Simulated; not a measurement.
A run of the program is set up as follows.

Contents of input.yaml:

```yaml
crystal:
  lattice:
    - [0.11011389, 2.41642116, 2.51496543]
    - [2.28637065, 0.09134265, 2.53373667]
    - [2.26757596, 2.41639772, 0.11013733]
  atoms:
    - { symbol: B, position: [0.0160052, 0.98428124, 0.98121071] }
    - { symbol: As, position: [0.7339948, 0.76571876, 0.76878929] }
hamiltonian:
  xc: r2scan
  pseudopotentials: { kind: paw }
kpoints:
  mp_grid: { grid: [10, 10, 10] }
scf:
  occupations: { method: fermi_dirac, width: 0.05 }
output:
  forces: true
  stress: true
  eigenvalues: true
relax:
  f_tol: 0.01
  max_steps: 40
  cell: { stress_tol: 0.05 }
```

Potentials or basis: built-in PAW.

Run with:

```sh
$ dft run input.yaml --threads 2 --pin off --max-ram 5632MiB --backend cpu --events-out ev --progress --plain --runs-dir out
```

Q: Estimate the space group after relaxing (to 0.05 Å).

A: F-43m (No. 216).

Q: Predict the relaxed volume.

A: 13.68 Å³/atom.

Q: Estimate the relaxed cell.

A: a = 3.383 Å, b = 3.383 Å, c = 3.383 Å, α = 60.00°, β = 60.00°, γ = 60.00°.

The path:
```csv
step,energy change (eV),largest force (eV/Å),volume (Å³)
1,0.0000,2.4073,25.98
2,-0.3421,0.7395,26.85
3,-0.3835,0.2388,27.32
4,-0.3899,0.0042,27.36
5,-0.3899,0.0001,27.37
6,-0.3903,0.0001,27.37
```

Caveat: the plane-wave basis is chosen anew once the cell has moved, so the energies of steps on either side of that aren't comparable; the PAW data sets come from PBE, with cores solved anew for the run's functional, which leaves a small shift of forces and pressure. Zero-point motion and thermal expansion aren't in these numbers.

Cost: the r2SCAN cell relaxation behind this (2 atoms in its input) took 2.3 min (wall time) on 2 threads of Intel Xeon at 2.7 GHz, with a peak memory of 0.7 GiB. The host was shared, so the time is rough. The program was a development build.
